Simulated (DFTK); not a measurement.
# RbCl under changes of volume

One of the cells (35.094 Å³/atom); the others are scaled copies at fixed shape and fractional positions:

```xyz
2
Lattice="0.0000 3.2740 3.2740 3.2740 0.0000 3.2740 3.2740 3.2740 0.0000" Properties=species:S:1:pos:R:3 pbc="T T T"
Rb    0.0000    0.0000    0.0000
Cl    3.2740    3.2740    3.2740
```

* Program: DFTK 0.8.2
* Functional: PBE
* Potentials or basis: dojo.nc.sr.pbe.v0_4_1.standard.upf (PBE)
* Cutoff: 898 eV
* k mesh: 7 × 7 × 7
* Occupations: fermi-dirac, width 0.05 eV
* Spin: no spin polarisation

| volume (Å³/atom) | energy over the lowest point (meV/atom) | pressure (GPa) | gap on the mesh (eV) |
| --- | --- | --- | --- |
| 32.989 | ? | ? | ? |
| 33.690 | 21.99 | 2.0 | 5.19 |
| 34.392 | 14.11 | 1.6 | 5.12 |
| 35.094 | 8.17 | 1.2 | 5.05 |
| 35.796 | 3.96 | 0.8 | 4.99 |
| 36.498 | 1.29 | 0.4 | 4.92 |
| 37.200 | 0.00 | 0.1 | 4.86 |

Question: What does the run at 32.989 Å³/atom give?

Answer: Energy over the lowest point 32.03 meV/atom; pressure 2.6 GPa; gap on the mesh 5.26 eV.

Worked out: A Birch-Murnaghan fit of order 3 (a polynomial in V^(-2/3)) to the other rows has its minimum at 37.58 Å³/atom, just outside them, with B0 = V·E''(V) = 14.1 GPa and B' = 5.1. It gives 32.03 meV/atom at 32.989 Å³/atom, against the run's 32.03, and -dE/dV = 2.6 GPa, against 2.6. A straight line through the other rows of the gap, of slope -3.33 eV per unit of ln V (its deformation potential), extrapolates to 5.26 eV, against the run's 5.26.

Energies are extrapolated to zero smearing.

Caveats: the minimum lies near or beyond the end of the volumes run; an odd mesh through Γ misses points on the zone boundary, where band edges often lie (some runs). Spin-orbit coupling on Rb is left out.

Time and hardware: 7 timed runs behind this (PBE single point; inputs of 2 atoms) took 27 to 31 s of wall time each (median 28 s), on one thread of Intel Xeon 6975P-C (Granite Rapids). Launch command: `julia --threads=1 run.jl`. The hosts were shared with other jobs.
